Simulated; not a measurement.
**GdNi2B2C: C vacancy**

Level of theory: PBE, collinear spin, scalar-relativistic; plane waves to 420 eV (PAW set soft_2), k-mesh 5×5×5.

The relaxed host crystal (no gap at this level of theory):

```
B C Gd Ni
1.0
    -1.79189    1.79189    5.15533
     1.79189   -1.79189    5.15533
     1.79189    1.79189   -5.15533
B C Gd Ni
2 1 1 2
Cartesian
  0.0000 0.0000 3.6592
  0.0000 0.0000 6.6515
  0.0000 0.0000 5.1553
  0.0000 0.0000 0.0000
  0.0000 1.7919 2.5777
  1.7919 0.0000 2.5777
```

Supercell of 18 atoms, rows of the matrix [[1,1,2],[0,0,1],[2,-1,1]] times the cell vectors; C vacancy at (0.500, 0.500, 0.000) in fractions of the cell above. Atoms are relaxed at the host's cell, from a start shaken by 0.03 Å near the defect. The cell loses 1 of its 3 C, so this is a heavily defective crystal.

Distances from the empty C site (Å), by shell of the perfect crystal:

```csv
shell,perfect crystal,"relaxed, charge 0"
2 B,1.50,1.64
```

```tsv
charge	moment of the cell (μB)	gap of the cell on the mesh (eV)
0	21.33	0.00
```

At charge 0 the unpaired electrons sit on atoms with moments (μB): 3 Gd of 6.87.

Formation energy of the neutral defect: 0.83 eV, taking atoms from and to the elements' standard states (no corrections for gases), so it belongs to those chemical potentials alone.

Relaxed cell at charge 0:

```
GdNi2B2C V_C charge 0
1.0
     3.5838    3.5838    0.0000
     1.7919    1.7919   -5.1553
    -3.5838    7.1675    0.0000
B C Gd Ni
6 2 3 6
Direct
  0.3416 0.3173 0.0002
  0.6888 0.2892 0.3341
  0.0226 0.2892 0.6664
  0.6588 0.6829 0.0002
  0.9778 0.7111 0.3341
  0.3117 0.7111 0.6664
  0.8321 0.0001 0.3365
  0.1683 0.0001 0.6640
  0.0002 0.0001 0.0002
  0.3359 0.0001 0.3288
  0.6645 0.0001 0.6716
  0.4179 0.5001 0.1649
  0.7502 0.5001 0.5002
  0.0826 0.5001 0.8355
  0.5826 0.5001 0.8355
  0.9179 0.5001 0.1649
  0.2502 0.5001 0.5002
```

Caveats: Gd without a U keeps its half-filled shell, but its 4f levels lie too near the Fermi level; open f or d shells may hold a state above the lowest; small supercell, so energies and levels can be off by tenths of an eV; one random start near the defect, so other minima are possible.

Wall time of the runs, where recorded: PBE single point (18 atoms), 24 s; PBE cell relaxation (6 atoms), 58 s; PBE relaxation (17 atoms), 6.5 min. They ran on 8 threads of Intel Xeon Platinum 8259CL (Skylake/Cascade Lake). Launch command: `dft run input.yaml --threads 8 --pin off --max-ram 14336MiB --backend cpu --events-out ev --progress --plain --runs-dir out`. Each time covers all that its run computed. The machines were shared, and the program was a development build.
